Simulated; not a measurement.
Write a Python script for the program's Python interface that makes a comparison of functionals at one structure of Ac, space group Fm-3m. Use (first run): PBEsol, PAW, cutoff 776 eV, 8×8×8 k-points, Fermi-Dirac smearing of 0.1 eV. The script varies functional: pbesol, lda, blyp.

```cif
data_structure
_symmetry_space_group_name_H-M 'P 1'
_symmetry_Int_Tables_number 1
_cell_length_a 3.7554
_cell_length_b 3.7554
_cell_length_c 3.7554
_cell_angle_alpha 60.000
_cell_angle_beta 60.000
_cell_angle_gamma 60.000
_cell_volume 37.45
loop_
_atom_site_label
_atom_site_type_symbol
_atom_site_fract_x
_atom_site_fract_y
_atom_site_fract_z
_atom_site_occupancy
Ac1 Ac 0.00000 0.00000 0.00000 1
```

The script, `run_xc.py`:
```python
"""Functional comparison for Ac (totals differ with the potentials too)."""

import csv

import dft as az
from pymatgen.core import Lattice, Structure
from pymatgen.io.ase import AseAtomsAdaptor

K_SPACING = 0.29
FILLING = "Fermi-Dirac"
SMEARING_WIDTH = 0.1
SCF_TOL = 1e-08


def main() -> None:
    pmg_structure = Structure(
        Lattice([(0.0, 2.6555, 2.6555), (2.6555, 0.0, 2.6555), (2.6555, 2.6555, 0.0)]),
        ["Ac"],
        [
            (0.0, 0.0, 0.0),
        ],
    )
    crystal = az.Crystal.from_ase(AseAtomsAdaptor.get_atoms(pmg_structure))

    job = (
        crystal.calculation()
        .basis(57 * az.Ry)
        .kpoints(spacing=K_SPACING)  # sampling of the Brillouin zone
        .occupations(FILLING, width=SMEARING_WIDTH)
        .scf(tolerance=SCF_TOL)
    )

    rows = []
    for value in ["pbesol", "lda", "blyp"]:
        r = job.functional(value).run().report
        rows.append((value, r["free_energy_ev"] / len(r["lattice"]["sites"]), r["n_iterations"], r["n_kpoints"]))

    with open("xc.csv", "w", newline="") as handle:
        writer = csv.writer(handle)
        writer.writerow(["functional", "F/atom (eV)", "iterations", "k-points"])
        writer.writerows([round(v, 5) if isinstance(v, float) else v for v in row] for row in rows)
    print(open("xc.csv").read())


if __name__ == "__main__":
    main()
```

```console
$ python run_xc.py
functional,F/atom (eV),iterations,k-points
pbesol,-15858.3602,7,29
lda,-15676.22169,7,29
blyp,-16066.98547,7,29
```

Reading the output:
- BLYP can be off by several per cent in the lattices of metals, and by several GPa in the pressure at a fixed cell.
- The mesh is modest for a metal, so energies can be off by several to tens of meV an atom and pressures by half a GPa or more; differences at equal mesh fare better.
- Spin-orbit coupling, which matters for elements this heavy, is left out.
- Total energies of different functionals can't be compared; pressures, moments and gaps at this one structure can.
- Run time: 6.3 s on 1 thread of Arm Neoverse V2, on a shared host, peak memory 0.53 GiB.

(Lines on the test bed's own set-up are left out of the output.)
